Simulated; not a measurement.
The calculation used an electronic-structure code, DFT PBE, scalar-relativistic, plane waves, PAW. Settings: cutoff 420 eV, Γ-centred meshes no coarser than 0.19 Å⁻¹ for metals and 0.3 Å⁻¹ for insulators (2π included), Gaussian smearing.

All energies are static (0 K, no zero-point motion). Only the structures computed here compete, so a lower one can exist. The k mesh leaves about 4 meV/atom of noise in metals. No run is spin-polarised.

7 distinct structures were compared, and 2 of them are shown here.

**Question.** Which of these relaxed structures of NbP₂ is the lowest in energy?
A.

Space group C2/m (No. 12). a = 8.891 Å, b = 3.283 Å, c = 7.567 Å, α = 90.00°, β = 118.97°, γ = 90.00°
| atom | site | symmetry | x | y | z |
| --- | --- | --- | --- | --- | --- |
| Nb | 4i | m | 0.3404 | 0.5000 | 0.7996 |
| P | 4i | m | 0.0969 | 0.5000 | 0.8998 |
| P | 4i | m | 0.1339 | 0.0000 | 0.5260 |

B.

Space group P4_2/mnm (No. 136). a = 6.261 Å, b = 6.261 Å, c = 3.191 Å, α = 90.00°, β = 90.00°, γ = 90.00°
```tsv
atom	site	symmetry	x	y	z
Nb	2a	m.mm	0.5000	0.5000	0.5000
P	4f	m.2m	0.2124	0.7876	0.5000
```

**Answer.** A. The C2/m (No. 12) one; the other lies 606 meV/atom higher.

Timing: 10 of the runs behind this (PBE cell relaxation) needed 5.4 s to 4 min of wall time each (median 1.7 min), on 1 to 4 threads of various Intel Xeon processors (where recorded). Some hosts were shared with other jobs. The program was a development build.
